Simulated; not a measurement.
Input and command of a plane-wave DFT calculation:

```yaml
crystal:
  lattice:
    - [-1.7783316527, -9.2404823258, 0.0]
    - [8.8916582637, 3.0801607753, 0.0]
    - [0.0, 0.0, 15.3316115674]
  atoms:
    - { symbol: Te, position: [0.4758325625, 0.0941675175, 0.6533661081] }
    - { symbol: Te, position: [0.618334955, 0.5241674375, 0.6533661081] }
    - { symbol: Te, position: [0.1900638819, 0.2376305495, 0.6538349434] }
    - { symbol: Te, position: [0.7623694505, 0.9524333324, 0.6538349434] }
    - { symbol: Te, position: [0.3333333333, 0.6666666667, 0.6535135119] }
    - { symbol: Te, position: [0.9058324825, 0.381665045, 0.6533661081] }
    - { symbol: Te, position: [0.0475666676, 0.8099361181, 0.6538349434] }
    - { symbol: Te, position: [0.6666666667, 0.3333333333, 0.1114492029] }
    - { symbol: Te, position: [0.8158413694, 0.7695918078, 0.1080585329] }
    - { symbol: Te, position: [0.3826764183, 0.4781190587, 0.1110895798] }
    - { symbol: Te, position: [0.9537504384, 0.1841586306, 0.1080585329] }
    - { symbol: Te, position: [0.5218809413, 0.9045573596, 0.1110895798] }
    - { symbol: Te, position: [0.0954426404, 0.6173235817, 0.1110895798] }
    - { symbol: Te, position: [0.2304081922, 0.0462495616, 0.1080585329] }
    - { symbol: Te, position: [0.6666666667, 0.3333333333, 0.3464864881] }
    - { symbol: Te, position: [0.8099361181, 0.7623694505, 0.3461650566] }
    - { symbol: Te, position: [0.381665045, 0.4758325625, 0.3466338919] }
    - { symbol: Te, position: [0.9524333324, 0.1900638819, 0.3461650566] }
    - { symbol: Te, position: [0.5241674375, 0.9058324825, 0.3466338919] }
    - { symbol: Te, position: [0.0941675175, 0.618334955, 0.3466338919] }
    - { symbol: Te, position: [0.2376305495, 0.0475666676, 0.3461650566] }
    - { symbol: Te, position: [0.4781190587, 0.0954426404, 0.8889104202] }
    - { symbol: Te, position: [0.6173235817, 0.5218809413, 0.8889104202] }
    - { symbol: Te, position: [0.1841586306, 0.2304081922, 0.8919414671] }
    - { symbol: Te, position: [0.7695918078, 0.9537504384, 0.8919414671] }
    - { symbol: Te, position: [0.3333333333, 0.6666666667, 0.8885507971] }
    - { symbol: Te, position: [0.9045573596, 0.3826764183, 0.8889104202] }
    - { symbol: Te, position: [0.0462495616, 0.8158413694, 0.8919414671] }
    - { symbol: Mo, position: [0.4755765378, 0.0951585689, 0.22856158] }
    - { symbol: Mo, position: [0.6195820312, 0.5244234622, 0.22856158] }
    - { symbol: Mo, position: [0.190150476, 0.2377452611, 0.2277222335] }
    - { symbol: Mo, position: [0.7622547389, 0.9524052149, 0.2277222335] }
    - { symbol: Mo, position: [0.3333333333, 0.6666666667, 0.229016772] }
    - { symbol: Mo, position: [0.9048414311, 0.3804179688, 0.22856158] }
    - { symbol: Mo, position: [0.0475947851, 0.809849524, 0.2277222335] }
    - { symbol: Mo, position: [0.6666666667, 0.3333333333, 0.770983228] }
    - { symbol: Mo, position: [0.809849524, 0.7622547389, 0.7722777665] }
    - { symbol: Mo, position: [0.3804179688, 0.4755765378, 0.77143842] }
    - { symbol: Mo, position: [0.9524052149, 0.190150476, 0.7722777665] }
    - { symbol: Mo, position: [0.5244234622, 0.9048414311, 0.77143842] }
    - { symbol: Mo, position: [0.0951585689, 0.6195820312, 0.77143842] }
    - { symbol: Mo, position: [0.2377452611, 0.0475947851, 0.7722777665] }
    - { symbol: C, position: [0.0, 0.0, 0.0] }
  host:
    lattice:
      - [3.5566633055, 0.0, 0.0]
      - [-1.7783316528, 3.0801607753, 0.0]
      - [0.0, 0.0, 15.3316115674]
    atoms:
      - { symbol: Te, position: [0.3333333333, 0.6666666667, 0.6320701791] }
      - { symbol: Te, position: [0.6666666667, 0.3333333333, 0.1320701791] }
      - { symbol: Te, position: [0.6666666667, 0.3333333333, 0.3679298209] }
      - { symbol: Te, position: [0.3333333333, 0.6666666667, 0.8679298209] }
      - { symbol: Mo, position: [0.3333333333, 0.6666666667, 0.25] }
      - { symbol: Mo, position: [0.6666666667, 0.3333333333, 0.75] }
total_charge: 2
basis:
  ecutwfc: 420
  xc_grid: 2
kpoints:
  mp_grid: { grid: [2, 2, 2], shift: [0.0, 0.0, 0.0] }
hamiltonian:
  xc: pbe
scf:
  occupations: { method: gaussian, width: 0.01 }
output:
  forces: true
  stress: false
  eigenvalues: true
  charged_corrections:
    defect_position: [0.0, 0.0, 0.0]
    epsilon: [[19.933, 0.0, 0.0], [0.0, 19.933, 0.0], [0.0, 0.0, 6.4737]]
  write_density: true
  write_potential: true
  elf: true
  volumetric_format: npy
relax:
  adjacent_minimum: "off"
  f_tol: 0.025
  max_steps: 45
```

```bash
dft run input.yaml --threads 4 --pin off --max-ram 10240MiB --backend cpu --events-out ev --progress --plain --runs-dir out
```

Processor: Arm Neoverse V2, 4 threads, on a host shared with other jobs.

Q: How long does it run, and how much memory does it take?

A: About 3.8 min on 4 threads of Arm Neoverse V2, on a shared host, peak memory 7.2 GiB. It solves 388 bands at 4 k points (the mesh reduced by symmetry) with about 22971 plane waves, in 35 SCF iterations over 3 ionic steps.
